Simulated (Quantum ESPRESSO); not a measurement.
BaBrF under changes of volume

One of the cells (25.203 Å³/atom); the others are scaled copies at fixed shape and fractional positions:

```
CELL_PARAMETERS angstrom
4.50800 0.00000 0.00000
0.00000 4.50800 0.00000
0.00000 0.00000 7.44100
ATOMIC_POSITIONS crystal
Ba 0.00000 0.50000 0.80890
Ba 0.50000 0.00000 0.19110
Br 0.00000 0.50000 0.35030
Br 0.50000 0.00000 0.64970
F 0.50000 0.50000 0.00000
F 0.00000 0.00000 0.00000
```

| Property | Result |
| --- | --- |
| Program | Quantum ESPRESSO 7.5 |
| Functional | LDA |
| Potentials or basis | GBRV 1.5 LDA |
| Cutoff | 612 eV |
| Density cutoff | 4898 eV |
| k mesh | 6 × 6 × 4 |
| Occupations | fermi-dirac, width 0.05 eV |
| Spin | no spin polarisation |

```csv
volume (Å³/atom),energy over the lowest point (meV/atom),pressure (GPa),gap on the mesh (eV),largest force (eV/Å)
23.691,0.00,-0.1,4.56,0.101
24.195,1.83,-1.2,4.58,0.018
24.699,6.90,-2.1,4.61,0.057
25.203,?,?,?,?
25.707,25.23,-3.7,4.64,0.190
26.211,37.89,-4.4,4.65,0.247
26.715,52.47,-5.0,4.66,0.300
```

Task: What does the run at 25.203 Å³/atom give?

Result: Energy over the lowest point 14.80 meV/atom; pressure -3.0 GPa; gap on the mesh 4.62 eV; largest force 0.127 eV/Å.

Worked out: A Birch-Murnaghan fit of order 3 (a polynomial in V^(-2/3)) to the other rows has its minimum at 23.68 Å³/atom, just outside them, with B0 = V·E''(V) = 55 GPa and B' = 4.9 at fixed shape and positions, which overstates the stiffness. It gives 14.81 meV/atom at 25.203 Å³/atom, against the run's 14.80, and -dE/dV = -2.9 GPa, against -3.0. A parabola through the other rows of the gap, of slope 0.827 eV per unit of ln V (its deformation potential) there, gives 4.62 eV, against the run's 4.62.

Energies are extrapolated to zero smearing.

Caveats: spin-orbit coupling is left out, which moves the levels of the heavy elements.

A mesh can miss the band edges.

Time and hardware: 7 timed runs behind this (LDA single point; inputs of 6 atoms) took 56 to 69 s of wall time each (median 67 s), on 2 MPI ranks of Arm Neoverse V2. Launch command: `OMP_NUM_THREADS=1 mpirun -n 2 pw.x -nk 2 -in pw.in > pw.out`. The hosts were shared, so the times are rough.
